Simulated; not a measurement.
**What moves the field gradients of Sr₃B₂S₆?**

Cell of run 1: a COD entry, atoms as given.

Space group C2/c (No. 15); a = 10.1870, b = 6.6100, c = 15.4110 Å, β = 102.24°.

```
site  Wyckoff  site symmetry       x       y       z
 Sr1       8f              1  0.3371  0.0156  0.4133
 Sr5       4e              2  0.5000  0.5222  0.2500
   B       8f              1  0.6387  0.1060  0.3650
 S11       8f              1  0.5749  0.2990  0.4302
 S15       8f              1  0.6106  0.8410  0.3925
 S19       8f              1  0.7222  0.1947  0.2793
```

One atom of each set is listed; the run and its k-mesh use a cell of 22 atoms with edges of 6.07, 6.07, 15.41 Å.

Relaxed positions (PBE, cell held):

Sr1 (0.3373, 0.0142, 0.4132)
Sr5 (0.5000, 0.5194, 0.2500)
B (0.6385, 0.1033, 0.3650)
S11 (0.5744, 0.2989, 0.4301)
S15 (0.6105, 0.8403, 0.3929)
S19 (0.7225, 0.1938, 0.2796)

All runs are DFT with the program (plane waves and PAW, scalar-relativistic unless spin–orbit coupling is named, Γ-centred meshes, Fermi–Dirac smearing where given) in this cell.

Run 1: PBE, atoms as given; 420 eV, 5×5×2 k-points, smearing 0.02 eV.
Run 2: PBE, atoms relaxed; 420 eV, 5×5×2 k-points, smearing 0.02 eV.
Run 3: r2SCAN, at the relaxed atoms; 500 eV, 5×5×2 k-points, smearing 0.02 eV.
Run 4: PBE with spin–orbit coupling, at the relaxed atoms; 420 eV, 5×5×2 k-points, smearing 0.02 eV.

```json
{"run": "1", "Sr1 V_zz (η)": "-2.15 (0.74)", "S11 V_zz (η)": "7.28 (0.99)", "S15 V_zz (η)": "8.35 (0.91)", "S19 V_zz (η)": "-9.04 (0.81)"}
{"run": "2", "Sr1 V_zz (η)": "-2.21 (0.71)", "S11 V_zz (η)": "7.58 (0.93)", "S15 V_zz (η)": "8.18 (0.95)", "S19 V_zz (η)": "-9.06 (0.82)"}
{"run": "3", "Sr1 V_zz (η)": "?", "S11 V_zz (η)": "?", "S15 V_zz (η)": "?", "S19 V_zz (η)": "?"}
{"run": "4", "Sr1 V_zz (η)": "-2.21 (0.71)", "S11 V_zz (η)": "7.58 (0.93)", "S15 V_zz (η)": "8.18 (0.95)", "S19 V_zz (η)": "-9.06 (0.82)"}
```

V_zz in 10²¹ V/m²; 4 of the 6 sets of like atoms are followed.

Task: Estimate the row of run 3.

Result: Sr1: -2.21 (0.75); S11: 8.07 (0.92); S15: 8.43 (0.96); S19: -9.37 (0.83). It lies nearest to run 2, from whose tensors on these sites it differs by 0.49 at most (largest principal value of the difference, on S11). Taken one at a time, the functional (r2SCAN with its higher cutoff) moves the tensors on these sites by up to 0.49 (largest principal value of the change, on S11), the positions of the atoms (as given or relaxed) by 0.34 (S11), spin–orbit coupling by 0.00.

In run 1 the atoms aren't at the calculated equilibrium (largest force 0.29 eV/Å).

Time and hardware: 4 timed runs behind this (inputs of 22 atoms) took 56 s to 12 min of wall time each, on one thread of AMD EPYC 7R13 (Zen 3). Launch command: `dft run input.yaml --threads 1 --pin off --max-ram 3072MiB --backend cpu --events-out ev --progress --plain --runs-dir out`. The hosts were shared, so the times are rough. The program was a development build.
